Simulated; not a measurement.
# MnAu2 (I4/mmm): further runs

The runs below take MnAu2 through relaxation of cell and atoms, with PBEsol.

Program: an electronic-structure code. These are calculated values, not measurements. Logs are shortened: lines on timing, memory, paths and dates and some standing lists are left out, and cuts for length are marked.

## Step 1: The structure

The structure is tetragonal, space group I4/mmm (No. 139). Conventional cell: a = 3.363 Å, b = 3.363 Å, c = 8.592 Å, α = 90.00°, β = 90.00°, γ = 90.00°. Around Au (site symmetry 4mm) lie 5 Au at 2.58 to 2.93 Å and 4 Mn at 2.70 Å. Around Mn (site symmetry 4/mmm) lie 10 Au at 2.70 to 3.01 Å.

## Step 2: Relaxation of cell and atoms, PBEsol, collinear spin, ferromagnetic start, target pressure 5 GPa, at which the enthalpy is minimised

Contents of input.yaml:

```yaml
crystal:
  lattice:
    - [-1.6815, 1.6815, 4.296]
    - [1.6815, -1.6815, 4.296]
    - [1.6815, 1.6815, -4.296]
  atoms:
    - { symbol: Au, position: [0.65, 0.65, 0.0] }
    - { symbol: Au, position: [0.35, 0.35, 0.0] }
    - { symbol: Mn, position: [0.0, 0.0, 0.0], spin: 4.0 }
hamiltonian:
  xc: pbesol
  pseudopotentials: { kind: paw }
magnetization:
  spin_polarized: true
kpoints:
  mp_grid: { grid: [11, 11, 11] }
scf:
  occupations: { method: fermi_dirac, width: 0.05 }
output:
  forces: true
  stress: true
  eigenvalues: true
  write_density: true
  write_potential: true
  elf: true
  volumetric_format: npy
relax:
  f_tol: 0.01
  max_steps: 40
  cell: { stress_tol: 0.05, p_target: 5.0 }
```

Potentials or basis: built-in PAW.

Launch:

```bash
dft run input.yaml --threads 2 --pin off --max-ram 5632MiB --backend cpu --events-out ev --progress --plain --runs-dir out
```

Output:

```text
Warning: RAYON_NUM_THREADS=2 ignored (pool sized by the plan → 2); use --threads N
Engine: dft, aarch64-unknown-linux-gnu
Pseudopotentials: kind: paw
Pseudopotential: Au, paw, valence charge 19, recommended cutoff 420 eV (normal), Au.paw
Pseudopotential: Mn, paw, valence charge 15, recommended cutoff 420 eV (normal), Mn.paw
Functional definition: PBEsol
  exchange = pbesol_x
  correlation = pbesol_c
Crystal: 3 atoms, lattice volume = 48.587 Å³
Basis set: ecut = 420 eV, 963 PW (Γ), exchange–correlation on 72×72×72 points (8 copies of the dense FFT grid, shifted against one another)
Bands: 35, of which v1, the nominal top of the filled ones, is band 27 counted from 1 (26 counted from 0)
Symmetry: 16 space group operations
Space group: I4/mmm (ITA 139), of the structure as read, at distance tolerance 3.6e-5 Å
Magnetic group: BNS 139.531 (UNI 1191), of the structure as read, at distance tolerance 3.6e-5 Å
k-points: 126 of 1331
Non-local potential: Au, projectors of the file, l = 0: 3, l = 1: 2, l = 2: 2, l = 3: 1
Non-local potential: Mn, projectors of the file, l = 0: 3, l = 1: 2, l = 2: 3, l = 3: 1
PAW form: soft (Blöchl's): semilocal exchange-correlation on the pseudo side does not see the compensation charge
PAW frozen core: Au, regenerated for the run's functional, and the local potential with it (the file was generated under x = pbe(κ = 0.804, μ = 0.2195149727645171), c = pbe(β = 0.06672455060314922))
PAW frozen core: Mn, regenerated for the run's functional, and the local potential with it (the file was generated under x = pbe(κ = 0.804, μ = 0.2195149727645171), c = pbe(β = 0.06672455060314922))
PAW one-centre angular grid: Au, 590 points (default); XC on 64 Gauss nodes
PAW one-centre angular grid: Mn, 590 points (default); XC on 64 Gauss nodes
Initial density: superposition of atomic densities (chi_scale 0.1, normalization cell, long waves kept (reshape's long-wave potential 0.00 eV rms))
Starting moments: Σ|m| = 4 μB on 1 of 3 sites
Initial wavefunctions: pseudopotential atomic-orbital guess
Functional: x = pbesol(κ = 0.804, μ = 0.12345679012345678), c = pbesol(β = 0.046)
SCF iter   1: F=—  HF=-29886.770224 eV  |F-HF|=—  |Δ(HF+E_count)|=         —  Δρ=1.10e-1 (↑9.84e-2 ↓1.10e-1)  dr2=3.29e1  dr2_m=6.94e-2  M=3.764 μB ∫|m|=3.918 μB  β_m=0.30  ethr=3.10e-3  ⟨swp⟩=5.3  Hψ=30710  notcnv=0  defer=30
Mixer restart at iter 1: flushing history
preconditioner: auto → Kerker (q_TF=auto, 2.768 Å⁻¹)  [metal: Δε(μ)=0.008 eV  Ē_g=9.146 eV  σ=0.050 eV  W_gap=0.04  n_scr=14 (ndim 8)  ℏωp=28.7 eV  f_vac=0.000  D(μ)=1.60/eV (n_scr^D=10)]
spin=Collinear: Kerker preconditioning applied to the charge; magnetization (m = ρ↑ − ρ↓) channel mixes plain (no charge-response kernel on spin).
SCF iter   2: F=—  HF=-29884.605369 eV  |F-HF|=—  |Δ(HF+E_count)|=    2.16e0  Δρ=5.58e-2 (↑4.52e-2 ↓5.58e-2)  dr2=9.45e0  dr2_m=2.26e-2  M=3.854 μB ∫|m|=4.025 μB  β_m=0.43  ethr=3.10e-3  ⟨swp⟩=3.0  Hψ=18368  notcnv=0  defer=436
SCF iter   3: F=—  HF=-29883.117207 eV  |F-HF|=—  |Δ(HF+E_count)|=    1.49e0  Δρ=1.50e-2 (↑1.50e-2 ↓1.49e-2)  dr2=1.02e0  dr2_m=2.67e-3  M=3.896 μB ∫|m|=4.097 μB  β_m=0.53  ethr=3.10e-3  ⟨swp⟩=2.9  Hψ=16269  notcnv=0  defer=465
SCF iter   4: F=—  HF=-29882.883068 eV  |F-HF|=—  |Δ(HF+E_count)|=   2.34e-1  Δρ=9.52e-3 (↑8.90e-3 ↓9.52e-3)  dr2=1.24e-1  dr2_m=1.20e-3  M=3.922 μB ∫|m|=4.142 μB  β_m=0.67  ethr=1.92e-3  ⟨swp⟩=2.2  Hψ=12347  notcnv=0  defer=484
SCF iter   5: F=—  HF=-29882.933155 eV  |F-HF|=—  |Δ(HF+E_count)|=         —  Δρ=8.73e-3 (↑2.02e-3 ↓8.73e-3)  dr2=4.00e-2  dr2_m=8.33e-3  M=3.985 μB ∫|m|=4.212 μB  β_m=0.67  ethr=2.34e-4  ⟨swp⟩=2.9  Hψ=17861  notcnv=0  defer=487
Mixer restart at iter 5: flushing history
SCF iter   6: F=—  HF=-29882.946263 eV  |F-HF|=—  |Δ(HF+E_count)|=   1.31e-2  Δρ=3.64e-3 (↑3.43e-3 ↓3.64e-3)  dr2=2.73e-3  dr2_m=4.89e-3  M=4.000 μB ∫|m|=4.228 μB  β_m=0.84  ethr=7.55e-5  ⟨swp⟩=2.0  Hψ=13276  notcnv=0  defer=488
SCF iter   7: F=—  HF=-29882.945814 eV  |F-HF|=—  |Δ(HF+E_count)|=   4.49e-4  Δρ=1.70e-3 (↑1.70e-3 ↓1.46e-3)  dr2=5.04e-3  dr2_m=1.82e-5  M=4.000 μB ∫|m|=4.227 μB  β_m=0.77  ethr=5.14e-6  ⟨swp⟩=2.0  Hψ=15912  notcnv=0  defer=484
SCF iter   8: F=—  HF=-29882.944656 eV  |F-HF|=—  |Δ(HF+E_count)|=   1.16e-3  Δρ=7.71e-4 (↑7.71e-4 ↓5.26e-4)  dr2=4.30e-4  dr2_m=1.01e-5  M=4.004 μB ∫|m|=4.232 μB  β_m=0.88  ethr=5.14e-6  ⟨swp⟩=2.0  Hψ=16643  notcnv=0  defer=485
SCF iter   9: F=—  HF=-29882.944828 eV  |F-HF|=—  |Δ(HF+E_count)|=   1.72e-4  Δρ=2.53e-4 (↑2.53e-4 ↓1.99e-4)  dr2=8.22e-5  dr2_m=6.93e-7  M=4.003 μB ∫|m|=4.231 μB  β_m=0.94  ethr=8.12e-7  ⟨swp⟩=2.0  Hψ=12162  notcnv=0  defer=485
SCF iter  10: F=—  HF=-29882.944822 eV  |F-HF|=—  |Δ(HF+E_count)|=   6.16e-6  Δρ=4.17e-5 (↑3.29e-5 ↓4.17e-5)  dr2=3.37e-6  dr2_m=1.58e-7  M=4.002 μB ∫|m|=4.230 μB  β_m=0.97  ethr=1.55e-7  ⟨swp⟩=2.2  Hψ=12869  notcnv=0  defer=485
[... 93 lines left out ...]
SCF iter   6: F=—  HF=-29883.102296 eV  |F-HF|=—  |Δ(HF+E_count)|=   1.92e-8  Δρ=2.24e-6 (↑2.24e-6 ↓1.33e-6)  dr2=1.72e-9  dr2_m=9.66e-10  M=3.897 μB ∫|m|=4.143 μB  β_m=0.95  ethr=1.41e-11  ⟨swp⟩=2.0  Hψ=15019  notcnv=0
SCF iter   7: F=—  HF=-29883.102296 eV  |F-HF|=—  |Δ(HF+E_count)|=  6.84e-10  Δρ=5.65e-7 (↑3.12e-7 ↓5.65e-7)  dr2=5.75e-10  dr2_m=8.66e-12  M=3.897 μB ∫|m|=4.143 μB  β_m=0.97  ethr=3.25e-12  ⟨swp⟩=2.1  Hψ=13356  notcnv=0
SCF iter   8: F=—  HF=-29883.102296 eV  |F-HF|=—  |Δ(HF+E_count)|=  5.82e-11  Δρ=4.18e-8 (↑4.18e-8 ↓3.19e-8)  dr2=1.23e-12  dr2_m=3.33e-13  M=3.897 μB ∫|m|=4.143 μB  β_m=0.99  ethr=1.09e-12  ⟨swp⟩=2.2  Hψ=12559  notcnv=0
SCF iter   9: F=-29883.102296 eV  HF=-29883.102296 eV  |F-HF|=0.00e0  |Δ(HF+E_count)|=  7.28e-12  Δρ=1.31e-8 (↑7.87e-9 ↓1.31e-8)  dr2=2.40e-13  dr2_m=3.75e-15  M=3.897 μB ∫|m|=4.143 μB  ethr=1.00e-12  ⟨swp⟩=3.0  Hψ=32006  notcnv=0
SCF 7 converged in 9 iterations: F = -29883.102296 eV  dr2 = 2.40e-13
relax step   7: F+E_penalty+E_count = -29883.10229557 eV  Δ(F+E_penalty+E_count) = +7.204e-4 eV  max|allowed force component| = 3.929e-4 eV/Å  Δτ_max = 0.0000 Å  P = +5.005 GPa  Ω = 46.561 Å³  stress off target by 7.08e-3 GPa  SCF on the basis re-selected at this cell (its energy is not comparable with the rows above)  (9 SCF iters)
basis re-selected at this cell: Δ(F+E_penalty+E_count) = +7.204e-4 eV, ΔP = +0.006 GPa vs the last step (what re-selecting the basis moved, of the pressure what is left beyond the Pulay correction that the steps carried, after the strain that the cell walked since its last selection, with what the two solves' SCF thresholds leave and, on support functions, any second-order correction that the steps lacked; it is no measure of the basis error at this ecutwfc). This SCF's stress stands 7.08e-3 GPa from its target on what of the cell is left free (relax.cell.stress_tol is 5.00e-2 GPa) and its largest allowed force component is 3.93e-4 eV/Å (relax.f_tol is 1.00e-2 eV/Å): within both
SCF converged after 9 iterations
Magnetization: 3.8971 μB (28.4485 up, 24.5515 down)
Absolute magnetization: 4.1462 μB (∫|ρ↑−ρ↓|, with the PAW one-centre terms)
Spin contamination: 0.1707 ħ² per cell (⟨S²⟩ above its minimum at these occupations)
Per-site moments (μB) at R_I (Å): [(0.06515672736868376, 1.117126465202728), (0.06515672736868387, 1.117126465202728), (3.7203286144489986, 1.117126465202728)]
Free energy (F): -29883.102296 eV
Harris-Foulkes:  -29883.102296 eV  (|F-HF|=0.00e0)
Internal energy: -29883.093526 eV  (E = F + TS)
E sigma→0 (E₀):  -29883.097911 eV
Entropy (-TS):   -0.008769 eV (-2.923 meV/atom)
Fermi energy:    20.042039 eV
--- Per-component energies (eV) ---
  E_band       = -619.488216
  E_kinetic    = 1513.108848
  E_local      = -5147.185697  (includes V_loc(G=0)·N_el)
  E_nonlocal   = 401.343373
  E_hartree    = 2168.751061
  E_xc         = -566.968101
  E_vxc        = -695.547893  (∫ρ·V_xc dr)
  E_paw        = -20404.235604  (= ΣΔE_a)
  E_vpaw       = -1028.711697  (= ΣTr[D̂ρ^β])
  E_aug_tail   = 0.002727  (compensation charges beyond the density's cutoff)
  E_ewald      = -7848.698741
  E_core_change = 0.788608  (= ΣΔE_core)
  E_smearing   = -0.008769  (= −TS)
  E_closure    = 0.000000  (closes the sum)
  Σ components = -29883.102296   (vs F -29883.102296, Δ=0.00e0)
--- Forces (eV/Å), atoms counted from 1 ---
  atom   1  Au     0.00000000    -0.00000000    -0.00039292
  atom   2  Au     0.00000000    -0.00000000     0.00039292
  atom   3  Mn     0.00000000     0.00000000    -0.00000000
  max |Σ_I F_I| component: 4.51e-17 eV/Å
--- Stress (GPa, compression-positive) ---
        5.007081       0.000000       0.000000
        0.000000       5.007081       0.000000
        0.000000       0.000000       4.999428
  P = ⅓ Tr σ = 5.0045 GPa (50.045 kbar)
--- Band table (eV; the first three rows and the last of 252) ---
  k-point 0 ↑: bands = ["-86.0041", "-85.9864", "-60.8528", "-37.5097", "-37.4114", "-37.4114", "-37.3289", "-37.3207", "-37.3207", "-29.7308", "-29.7308", "-29.7011", "9.9760", "13.6822", "13.8272", "14.6651", "14.6841", "14.7199", "15.3996", "15.3996", "15.7019", "15.7019", "17.0554", "17.0762", "17.6177", "17.6177", "18.0703", "18.4899", "22.3767", "22.6942", "29.6291", "29.6291", "29.9529", "29.9529", "31.2272"]
  k-point 1 ↑: bands = ["-86.0035", "-85.9869", "-60.8526", "-37.5093", "-37.4142", "-37.4108", "-37.3282", "-37.3249", "-37.3211", "-29.7323", "-29.7320", "-29.7008", "10.2539", "13.7624", "13.9305", "14.4814", "14.5721", "14.7699", "15.3436", "15.3885", "15.4961", "15.8983", "16.6311", "17.1231", "17.6341", "18.0431", "18.1026", "18.6403", "22.6799", "23.0075", "27.6133", "28.2982", "28.9295", "28.9807", "33.4794"]
  k-point 2 ↑: bands = ["-86.0019", "-85.9881", "-60.8522", "-37.5074", "-37.4216", "-37.4068", "-37.3496", "-37.3223", "-37.3167", "-29.7362", "-29.7354", "-29.7000", "11.0199", "13.9720", "13.9850", "14.1922", "14.4525", "14.9372", "14.9474", "15.2542", "15.3743", "16.2805", "16.6956", "17.1570", "17.6698", "17.9948", "18.4469", "18.7248", "23.5426", "23.8715", "25.5546", "26.5256", "27.3603", "27.5377", "33.3452"]
  k-point 125 ↓: bands = ["-85.9399", "-85.9311", "-56.8351", "-37.3721", "-37.3506", "-37.3379", "-37.3374", "-37.2446", "-37.2433", "-25.7778", "-25.7769", "-25.7751", "12.0170", "12.9864", "13.2975", "13.4995", "14.6183", "14.8430", "15.1171", "15.8784", "16.6547", "16.7877", "16.8488", "17.6893", "20.7808", "21.5122", "21.5744", "21.6309", "21.6911", "24.6229", "25.8237", "30.4771", "32.1775", "33.9755", "35.0711"]
--- Relaxed structure (6 steps of the walk, 5 accepted, 1 SCFs on fresh bases) ---
  F+E_penalty+E_count = -29883.10229557 eV   max|allowed force component| = 3.929e-4 eV/Å   (the final SCF, on the basis selected at the relaxed cell)
  cell:  # Å, volume = 46.5606 Å³
    - [-1.6495779908992667, 1.6495779908992667, 4.277726736529351]
    - [1.6495779908992667, -1.6495779908992667, 4.277726736529351]
    - [1.6495779908992667, 1.6495779908992667, -4.277726736529351]
  atoms:
    - { symbol: Au, position: [0.6607768827042207, 0.6607768827042207, -4.0571193252486286e-35] }
    - { symbol: Au, position: [0.3392231172957792, 0.3392231172957792, -4.1493316117860785e-35] }
    - { symbol: Mn, position: [1.6824987158372192e-20, 1.682498715837225e-20, 5.119092060434933e-35] }
```

It took 2.3 min on 2 threads of Arm Neoverse V1, shared host; peak memory 0.62 GiB.

Results:

```yaml
Free_energy: -29883.1023 eV
Relaxed_volume: 15.52 Å³/atom
Relaxed_cell: a = 4.872 Å, b = 4.872 Å, c = 4.872 Å, α = 140.42°, β = 140.42°, γ = 57.21°
Space_group_after_relaxing_to_0.05_Å: I4/mmm (No. 139)
Energy_change_on_relaxing_the_enthalpy_is_what_falls: -52.5 meV/atom
Ionic_steps: 6
Pressure_after_relaxing: 5.0 GPa
Band_gap_on_the_k_mesh: none (metal or under the smearing width)
Net_moment: 3.90 μB per cell
Absolute_moment: 4.15 μB per cell
Site_moments: Au +0.07; Mn +3.72 μB
```

The path:
```csv
step,energy change (eV),largest force (eV/Å),volume (Å³)
1,0.0000,1.9836,48.59
2,-0.1611,0.3643,46.93
3,-0.1607,0.0311,46.65
4,-0.1571,0.0030,46.53
5,-0.1582,0.0003,46.56
6,-0.1575,0.0004,46.56
```

Final structure:
```yaml
crystal:
  lattice:
    - [-1.64958, 1.64958, 4.27773]
    - [1.64958, -1.64958, 4.27773]
    - [1.64958, 1.64958, -4.27773]
  atoms:
    - { symbol: Au, position: [0.66078, 0.66078, 0.00000] }
    - { symbol: Au, position: [0.33922, 0.33922, 0.00000] }
    - { symbol: Mn, position: [0.00000, 0.00000, 0.00000] }
```

Levels at points of the mesh, in eV from the Fermi level:
Spin up:
```csv
k point,band 25,band 26,band 27,band 28,band 29,band 30,band 31,band 32
"(0.00, 0.00, 0.00)",-2.42,-2.42,-1.97,-1.55,2.33,2.65,9.59,9.59
```
Spin down:
```tsv
k point	band 21	band 22	band 23	band 24	band 25	band 26	band 27	band 28
(0.00, 0.00, 0.00)	-4.27	-4.27	-2.94	-0.87	0.75	0.75	0.94	1.59
```

Caveat: the plane-wave basis is chosen anew once the cell has moved, so the energies of steps on either side of that aren't comparable; the PAW data sets come from PBE, with cores solved anew for the run's functional, which leaves a small shift of forces and pressure. Spin-orbit coupling is left out, which matters for the levels of Au.

## Step 3: Relaxation of cell and atoms, PBEsol, collinear spin, ferromagnetic start, target pressure 10 GPa, at which the enthalpy is minimised

Changes to input.yaml since step 2:

```diff
@@ -29,2 +29,2 @@
   max_steps: 40
-  cell: { stress_tol: 0.05, p_target: 5.0 }
+  cell: { stress_tol: 0.05, p_target: 10.0 }
```

Potentials or basis: built-in PAW.

Launch:

```bash
dft run input.yaml --threads 2 --pin off --max-ram 5632MiB --backend cpu --events-out ev --progress --plain --runs-dir out
```

Wall time 2.3 min (2 threads of Arm Neoverse V1, shared host); peak memory 0.62 GiB.

The run converged. Its results:

```
Free energy                                            : -29883.0465 eV
Relaxed volume                                         : 15.12 Å³/atom
Relaxed cell                                           : a = 4.835 Å, b = 4.835 Å, c = 4.835 Å, α = 140.50°, β = 140.50°, γ = 57.10°
Space group after relaxing (to 0.05 Å)                 : I4/mmm (No. 139)
Energy change on relaxing (the enthalpy is what falls) : -33.9 meV/atom
Ionic steps                                            : 6
Pressure after relaxing                                : 10.0 GPa
Band gap on the k mesh                                 : none (metal or under the smearing width)
Net moment                                             : 3.85 μB per cell
Absolute moment                                        : 4.09 μB per cell
Site moments                                           : Au +0.07; Mn +3.66 μB
```

Step by step:
```tsv
step	energy change (eV)	largest force (eV/Å)	volume (Å³)
1	0.0000	1.9836	48.59
2	-0.1333	0.3884	46.08
3	-0.1038	0.0023	45.37
4	-0.1030	0.0031	45.36
5	-0.1028	0.0006	45.36
6	-0.1017	0.0007	45.36
```

Final structure:
```cif
data_structure
_symmetry_space_group_name_H-M 'P 1'
_symmetry_Int_Tables_number 1
_cell_length_a 4.8353
_cell_length_b 4.8353
_cell_length_c 4.8353
_cell_angle_alpha 140.499
_cell_angle_beta 140.499
_cell_angle_gamma 57.096
_cell_volume 45.36
loop_
_atom_site_label
_atom_site_type_symbol
_atom_site_fract_x
_atom_site_fract_y
_atom_site_fract_z
_atom_site_occupancy
Au1 Au 0.66076 0.66076 0.00000 1
Au2 Au 0.33924 0.33924 0.00000 1
Mn1 Mn 0.00000 0.00000 0.00000 1
```

Levels at points of the mesh, in eV from the Fermi level:
Spin up:
| k point | band 26 | band 27 | band 28 | band 29 | band 30 | band 31 |
| --- | --- | --- | --- | --- | --- | --- |
| (0.00, 0.00, 0.00) | -2.42 | -1.96 | -1.52 | 2.37 | 2.72 | 9.78 |
Spin down:
```csv
k point,band 22,band 23,band 24,band 25,band 26,band 27,band 28,band 29
"(0.00, 0.00, 0.00)",-4.37,-2.98,-0.95,0.69,0.69,0.91,1.58,2.88
```

Caveat: the plane-wave basis is chosen anew once the cell has moved, so the energies of steps on either side of that aren't comparable; the PAW data sets come from PBE, with cores solved anew for the run's functional, which leaves a small shift of forces and pressure.

(Continued in part 2 of 2.)
